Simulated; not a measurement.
# InAs (P6_3mc): notebook, part 3 of 3

The steps go on from the part before.

## 7. Phonons, PBE

input.yaml reads:

```yaml
crystal:
  lattice:
    - [4.3113997005, 0.0, 0.0]
    - [-2.1556998503, 3.7337816665, 0.0]
    - [0.0, 0.0, 7.08878558]
  atoms:
    - { symbol: In, position: [0.3333333333, 0.6666666667, 0.00058814] }
    - { symbol: In, position: [0.6666666667, 0.3333333333, 0.50058814] }
    - { symbol: As, position: [0.3333333333, 0.6666666667, 0.37491186] }
    - { symbol: As, position: [0.6666666667, 0.3333333333, 0.87491186] }
hamiltonian:
  xc: pbe
  pseudopotentials: { kind: paw }
kpoints:
  mp_grid: { grid: [5, 5, 3] }
scf:
  occupations: { method: fermi_dirac, width: 0.05 }
phonons:
  method: dfpt
```

Potentials or basis: built-in PAW.

Launch:

```
$ dft run input.yaml --threads 2 --pin off --max-ram 5632MiB --backend cpu --events-out ev --progress --plain --runs-dir out
```

Output:

```text
Warning: RAYON_NUM_THREADS=2 ignored (pool sized by the plan → 2); use --threads N
Engine: dft, x86_64-unknown-linux-gnu
Pseudopotentials: kind: paw
Pseudopotential: In, paw, valence charge 13, recommended cutoff 420 eV (normal), In.paw
Pseudopotential: As, paw, valence charge 15, recommended cutoff 420 eV (normal), As.paw
Functional definition: PBE
  parameter kappa = 0.804
  parameter beta = 0.06672455060314922
  exchange = pbe_x(kappa = kappa, mu = beta*pi^2/3)
  correlation = pbe_c(beta = beta)
Crystal: 4 atoms, lattice volume = 114.114 Å³
Basis set: ecut = 420 eV, 2237 PW (Γ), exchange–correlation on 60×60×96 points (8 copies of the dense FFT grid, shifted against one another)
Bands: 34, of which v1, the nominal top of the filled ones, is band 28 counted from 1 (27 counted from 0)
Symmetry: 12 space group operations
k-points: 24 of 75 (irreducible under 2 space group operations, time reversal used)
Non-local potential: In, projectors of the file, l = 0: 2, l = 1: 2, l = 2: 2, l = 3: 2
Non-local potential: As, projectors of the file, l = 0: 2, l = 1: 2, l = 2: 3, l = 3: 1
PAW form: soft (Blöchl's): semilocal exchange-correlation on the pseudo side does not see the compensation charge
PAW one-centre angular grid: In, 590 points (default); XC on 64 Gauss nodes
PAW one-centre angular grid: As, 590 points (default); XC on 64 Gauss nodes
Initial density: superposition of atomic densities (neutral atoms: chi_scale 0, normalization atom), corrected by the library's trained network
Initial wavefunctions: pseudopotential atomic-orbital guess
Functional: x = pbe(κ = 0.804, μ = 0.2195149727645171), c = pbe(β = 0.06672455060314922)
SCF iter   1: F=—  HF=-20908.833470 eV  |F-HF|=—  |Δ(HF+E_count)|=         —  Δρ=1.91e-3  dr2=8.85e-3  ethr=1.77e-3  ⟨swp⟩=6.7  Hψ=3320  notcnv=0
preconditioner: auto → Resta (q_TF=auto, 2.423 Å⁻¹)  ε∞=3.3  [insulator: Δε(μ)=0.643 eV  Ē_g=13.876 eV  σ=0.050 eV  W_gap=0.56  n_scr=22 (ndim 8)  ℏωp=20.9 eV  f_vac=0.106  D(μ)=0.32/eV (n_scr^D=0)  ε∞_Penn≈3.3]
SCF iter   2: F=—  HF=-20908.828470 eV  |F-HF|=—  |Δ(HF+E_count)|=   5.00e-3  Δρ=9.43e-4  dr2=1.43e-3  ethr=1.58e-5  ⟨swp⟩=2.0  Hψ=1474  notcnv=0
SCF iter   3: F=—  HF=-20908.828206 eV  |F-HF|=—  |Δ(HF+E_count)|=   2.64e-4  Δρ=2.64e-4  dr2=1.53e-4  ethr=2.55e-6  ⟨swp⟩=2.0  Hψ=1218  notcnv=0
SCF iter   4: F=—  HF=-20908.828240 eV  |F-HF|=—  |Δ(HF+E_count)|=   3.38e-5  Δρ=1.32e-4  dr2=2.68e-5  ethr=2.74e-7  ⟨swp⟩=3.0  Hψ=1458  notcnv=0
SCF iter   5: F=—  HF=-20908.828262 eV  |F-HF|=—  |Δ(HF+E_count)|=   2.24e-5  Δρ=4.22e-5  dr2=3.41e-6  ethr=4.79e-8  ⟨swp⟩=2.0  Hψ=1458  notcnv=0
SCF iter   6: F=—  HF=-20908.828269 eV  |F-HF|=—  |Δ(HF+E_count)|=   6.47e-6  Δρ=2.04e-5  dr2=3.83e-7  ethr=6.09e-9  ⟨swp⟩=2.0  Hψ=1458  notcnv=0
SCF iter   7: F=—  HF=-20908.828269 eV  |F-HF|=—  |Δ(HF+E_count)|=   3.84e-7  Δρ=3.63e-6  dr2=1.44e-8  ethr=6.84e-10  ⟨swp⟩=2.0  Hψ=1218  notcnv=0
SCF iter   8: F=—  HF=-20908.828269 eV  |F-HF|=—  |Δ(HF+E_count)|=   2.91e-8  Δρ=1.14e-6  dr2=1.53e-9  ethr=2.57e-11  ⟨swp⟩=2.0  Hψ=1210  notcnv=0
SCF iter   9: F=—  HF=-20908.828269 eV  |F-HF|=—  |Δ(HF+E_count)|=   2.95e-9  Δρ=2.79e-7  dr2=1.19e-10  ethr=2.74e-12  ⟨swp⟩=2.0  Hψ=1212  notcnv=0
SCF iter  10: F=-20908.828269 eV  HF=-20908.828269 eV  |F-HF|=7.28e-12  |Δ(HF+E_count)|=  2.40e-10  Δρ=5.84e-8  dr2=5.10e-12  ethr=1.00e-12  ⟨swp⟩=7.7  Hψ=4083  notcnv=0
SCF 1 converged in 10 iterations: F = -20908.828269 eV  dr2 = 5.10e-12
DFPT response loops at Γ: preconditioner auto → Kerker (q_TF=auto, 2.423 Å⁻¹) (partly filled bands, converged f_vac=0.100); β = 1.00, the filter's whole step (`scf.mixing.beta` (0.50) is not read by the response loops under this deck's `scf.mixing.preconditioner`; to damp them name `kerker` or `kerker_dos`, under which they read `scf.mixing.beta`, and type it under 1.00, their step now; both keys bind the ground state too); Broyden in place of MSR1
SCF converged after 10 iterations
Free energy (F): -20908.828269 eV
Harris-Foulkes:  -20908.828269 eV  (|F-HF|=7.28e-12)
Internal energy: -20908.825872 eV  (E = F + TS)
E sigma→0 (E₀):  -20908.827070 eV
Entropy (-TS):   -0.002398 eV (-0.599 meV/atom)
Fermi energy:    7.502740 eV
--- Per-component energies (eV) ---
  E_band       = -642.585333
  E_kinetic    = 692.871353
  E_local      = -6649.305569  (includes V_loc(G=0)·N_el)
  E_nonlocal   = -606.570616
  E_hartree    = 3210.934486
  E_xc         = -588.638791
  E_vxc        = -356.665570  (∫ρ·V_xc dr)
  E_paw        = -11981.559302  (= ΣΔE_a)
  E_vpaw       = -144.784080  (= ΣTr[D̂ρ^β])
  E_aug_tail   = 0.000069  (compensation charges beyond the density's cutoff)
  E_ewald      = -4986.557501
  E_smearing   = -0.002398  (= −TS)
  E_closure    = -0.000000  (closes the sum)
  Σ components = -20908.828269   (vs F -20908.828269, Δ=0.00e0)
--- Band table (eV; the first three rows and the last of 24) ---
  k-point 0: bands = ["-27.4773", "-27.4773", "-27.4740", "-27.4740", "-27.4739", "-27.4739", "-27.4672", "-27.4672", "-27.4669", "-27.4669", "-7.0036", "-6.8950", "-6.8902", "-6.8902", "-6.8721", "-6.8721", "-6.7925", "-6.7925", "-6.7723", "-6.7723", "-4.2286", "-2.8573", "1.8318", "6.4858", "6.4858", "7.1401", "7.3962", "7.4909", "7.4909", "8.1601", "11.2344", "11.2344", "11.5231", "12.7643"]
  k-point 1: bands = ["-27.4773", "-27.4773", "-27.4739", "-27.4739", "-27.4739", "-27.4739", "-27.4671", "-27.4671", "-27.4670", "-27.4670", "-6.9775", "-6.9233", "-6.8864", "-6.8864", "-6.8773", "-6.8773", "-6.7868", "-6.7868", "-6.7767", "-6.7767", "-3.9648", "-3.3072", "2.7965", "4.9016", "6.6994", "6.6994", "7.1940", "7.1940", "8.4294", "8.7940", "11.5379", "11.5379", "11.5758", "12.2601"]
  k-point 2: bands = ["-27.4773", "-27.4772", "-27.4740", "-27.4740", "-27.4739", "-27.4738", "-27.4671", "-27.4670", "-27.4670", "-27.4668", "-7.0225", "-6.9325", "-6.8831", "-6.8784", "-6.8563", "-6.8561", "-6.7976", "-6.7907", "-6.7802", "-6.7694", "-3.8885", "-2.6356", "1.9502", "4.6763", "4.9360", "5.9543", "6.9372", "7.1115", "9.0652", "9.4378", "11.1818", "11.7665", "11.8177", "13.0254"]
  k-point 23: bands = ["-27.4772", "-27.4772", "-27.4740", "-27.4740", "-27.4739", "-27.4738", "-27.4670", "-27.4670", "-27.4669", "-27.4668", "-7.0253", "-6.9966", "-6.8632", "-6.8629", "-6.8476", "-6.8453", "-6.7935", "-6.7929", "-6.7790", "-6.7742", "-3.1099", "-2.6426", "2.1786", "2.8646", "4.9886", "5.0549", "5.7066", "6.3001", "9.4944", "10.5864", "11.3478", "11.6672", "12.3905", "12.3926"]
--- Phonons (Γ-DFPT): 4 representative perturbations + reference, on 24 of 75 k-points (Σ response iterations 13) ---
  k mesh reduced under 2 symmetry operations, with k and −k counted as one. Each operation leaves every solved perturbation unchanged. A smaller set is not used because it would not reduce the number of displacements times k-points to solve
  ASR residual: 6.781e-5 → 0.000e0 eV/Å²; symmetrization residual: 7.390e-5 eV/Å²
  ASR residual per site (eV/Å²): 4.06e-5 4.06e-5 6.78e-5 6.78e-5
  Γ frequencies (cm⁻¹): 0.00 0.00 0.00 36.04 36.04 143.88 201.28 203.87 203.87 205.80 209.95 209.95
  non-analytic LO–TO correction: not included (Born effective charges unavailable; polar crystals: no LO–TO splitting at Γ)
```

second_order_force_constants.tsv:

```text
# format = dft-second-order-force-constants/2
# a1_ang = 4.311399700499065e0 2.886748657258743e-11 0e0
# a2_ang = -2.1556998502745324e0 3.7337816664863763e0 0e0
[... 41 lines left out ...]
1	1	0	0	0	1	6.993738283854019e0	8.097159294661575e-18	4.78661847797352e-22	8.097159294661576e-18	6.993738283854018e0	1.0587911840678753e-22	4.786618477973521e-22	1.0587911840678753e-22	8.475657827441353e0
[... 8 lines left out ...]
3	2	0	0	0	2	-6.396997524547698e-2	-1.339205950252557e-22	-1.2076836943274204e-22	-1.33924364728536e-22	-6.396997524547698e-2	8.54753299638129e-24	1.2076836943274204e-22	-8.54753299638129e-24	-1.6755661954383356e0
3	3	0	0	0	3	7.413178823377708e0	8.097188639647748e-18	1.7646519734464716e-23	8.097188639647743e-18	7.413178823377706e0	1.7646519734464586e-22	1.764651973446455e-23	1.7646519734464591e-22	8.736763871454102e0
```

Wall time 40 s (2 threads of Intel Xeon at 2.50GHz (Skylake/Cascade Lake), shared host); peak memory 0.74 GiB.

What came out:

| Item | Value |
| --- | --- |
| Free energy | -20908.8283 eV |
| Band gap on the k mesh | none (metal or under the smearing width) |
| Highest phonon frequency at Γ | 210 cm⁻¹ |

Phonon frequencies in cm⁻¹ (negative: imaginary):
```
              q point                              frequencies
(0.000, 0.000, 0.000)  0 0 0 36 36 144 201 204 204 206 210 210
```

Caveat: this crystal is a semiconductor, whose small gap the functional closes, so the metal is an error of the method.

## 8. Overview

```csv
task,level,spin,k mesh,atoms under strain,points for each segment of the path,gap on the mesh (eV),pressure (GPa)
elastic constants,PBE,off,5 × 5 × 3,relaxed,-,none,2.1
phonons,LDA,off,5 × 5 × 3,-,-,none,-
band structure,PBE,"SOC, no magnetisation",5 × 5 × 3,-,14,-,2.0
band structure,LDA,off,7 × 7 × 4,-,14,none,-2.3
phonons,PBEsol,off,5 × 5 × 3,-,-,none,-
phonons,PBE,off,5 × 5 × 3,-,-,none,-
```

Alike in all rows: potentials or basis built-in PAW; cell as given; cutoff (eV) 420; smearing fermi-dirac 0.05 eV.

Every run on the cell as given and a fine mesh finds a metal. The pressure there spans -2.3 GPa (LDA) to 2.1 GPa (PBE); a positive pressure means that this level wants a larger cell, a negative one a smaller.

Caveats: this crystal is a semiconductor, whose small gap the functional closes, so the metal is an error of the method; the PAW data sets come from PBE, with cores solved anew for the run's functional, which leaves a small shift of forces and pressure (some runs); elastic constants of metals need much finer meshes, so these are rough (some runs); spin-orbit coupling is left out, which moves the levels of the heavy elements (some runs).

Total energies depend on the potentials used, so only differences within one code and one set of settings carry meaning.
